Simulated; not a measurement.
Notes on LaCuSO

```yaml
crystal:
  lattice:
    - [4.00514, 0.00000, 0.00000]
    - [0.00000, 4.00514, 0.00000]
    - [0.00000, 0.00000, 8.53637]
  atoms:
    - { symbol: O, position: [0.25000, 0.75000, 0.00000] }
    - { symbol: O, position: [0.75000, 0.25000, 0.00000] }
    - { symbol: S, position: [0.25000, 0.25000, 0.66100] }
    - { symbol: S, position: [0.75000, 0.75000, 0.33900] }
    - { symbol: La, position: [0.25000, 0.25000, 0.14780] }
    - { symbol: La, position: [0.75000, 0.75000, 0.85220] }
    - { symbol: Cu, position: [0.25000, 0.75000, 0.50000] }
    - { symbol: Cu, position: [0.75000, 0.25000, 0.50000] }
```

Method: PBE, no spin polarisation; PAW, plane waves to 420 eV, 6×6×3 Γ-centred mesh, fermi-dirac occupations (width 0.1 eV), atoms fixed.

- Electronic structure: The gap is 1.68 eV, direct at the points sampled.
- Band edges: Within 0.7 eV of the edges, the states project mainly on Cu d (50 %) and S p (39 %) below the gap and on La d (28 %), La f (25 %) and Cu s (15 %) above it.
- Contacts: O–La at 2.37 Å: least valence density 0.46 e/Å³ and ELF 0.23 there. S–Cu at 2.43 Å: least valence density 0.39 e/Å³ and ELF 0.20 there. Cu–Cu at 2.83 Å: least valence density 0.17 e/Å³ and ELF 0.16 there. Both are smooth PAW fields, read partly inside the augmentation spheres.
- Formation energy: -2.04 eV an atom against the elements' usual phases (free molecules for gases, crystals otherwise, with no correction for O₂ or N₂), so it is bound against them; other compounds may still compete. Relaxing would lower it.

Origin: a database entry at a rescaled volume. Caveats: f levels without a U or exact exchange are poorly placed.

The run behind this (8 atoms in its input) took 79 s (wall time) on one thread (processor not recorded). The program was a development build.
